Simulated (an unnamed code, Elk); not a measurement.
## Core levels of BiSe

```
CELL_PARAMETERS angstrom
0.00000 2.99500 2.99500
2.99500 0.00000 2.99500
2.99500 2.99500 0.00000
ATOMIC_POSITIONS crystal
Bi 0.00000 0.00000 0.00000
Se 0.50000 0.50000 0.50000
```

Atoms are numbered in the order listed.

The conventional cell has a = 5.990 Å, b = 5.990 Å, c = 5.990 Å, α = 90.00°, β = 90.00°, γ = 90.00°. Bi (atom 1) has 6 Se at 3.00 Å as nearest neighbours. Around Se (atom 2) lie 6 Bi at 3.00 Å.

The cell comes from COD entry 9008603, which wasn't checked; take it as a given geometry.

Level of theory: Elk 11.2.3 with local patches, DFT, PBE, all-electron APW+lo, Dirac cores, scalar-relativistic bands.

Settings: a Γ-centred 7×7×7 k mesh, Fermi–Dirac smearing of 0.0272 eV, R·Kmax = 8 on the mean sphere radius, lmax = 10, no spin polarisation; the unnamed code's LAPW agrees with Elk's plain run of this crystal in finding no gap (where the two part, Elk's levels and gaps are left out).

Levels are Kohn–Sham eigenvalues in eV below the Fermi level. Cores are solved by the Dirac equation on point nuclei, without Breit or QED terms; the bands are scalar-relativistic. These are initial-state values: measured binding energies are usually larger (except deep s levels of the heaviest atoms), while splittings and shifts carry over better.

Bi1 (sphere radius 2.80 bohr, 81.12 e inside): 1s 90519.4, 2s 16246.0, 2p1/2 15606.2, 2p3/2 13285.9, 3s 3918.3, 3p1/2 3629.8, 3p3/2 3110.2, 3d3/2 2638.7, 3d5/2 2528.6, 4s 896.53, 4p1/2 771.15, 4p3/2 643.12, 4d3/2 439.57, 4d5/2 415.68, 4f5/2 151.55, 4f7/2 146.06, 5s 153.70, 5p1/2 110.28, 5p3/2 85.64
Se2 (sphere radius 2.40 bohr, 32.44 e inside): 1s 12496.5, 2s 1601.92, 2p1/2 1436.58, 2p3/2 1394.82, 3s 208.86, 3p1/2 152.33, 3p3/2 146.46

(1) What are the spin–orbit splittings of the core shells of Se2?

Shifts from these values (positive: deeper below the Fermi level) under changes of the run:

```
               change  Bi1 1s (eV)  Bi1 5p3/2 (eV)  Se2 1s (eV)  Se2 3p3/2 (eV)
    functional revPBE        +2.12           +0.07        +0.85           +0.07
volume scaled by 0.97        +0.01           +0.03        +0.07           +0.08
      functional AM05       -66.06               ?       -19.89               ?
volume scaled by 1.03        -0.01           -0.02        -0.06           -0.07
```

(2) What belongs in the row "functional AM05", column "Bi1 5p3/2 (eV)"?

(3) What belongs in the row "functional AM05", column "Se2 3p3/2 (eV)"?

Results:

(1) 2p 41.8 eV, 3p 5.9 eV.

(2) -0.10.

(3) -0.33.

Wall time with 2 atoms in the input: unnamed code, 32 s on one thread of Arm Neoverse V1. Some hosts were shared with other jobs. The unnamed code was a development build.
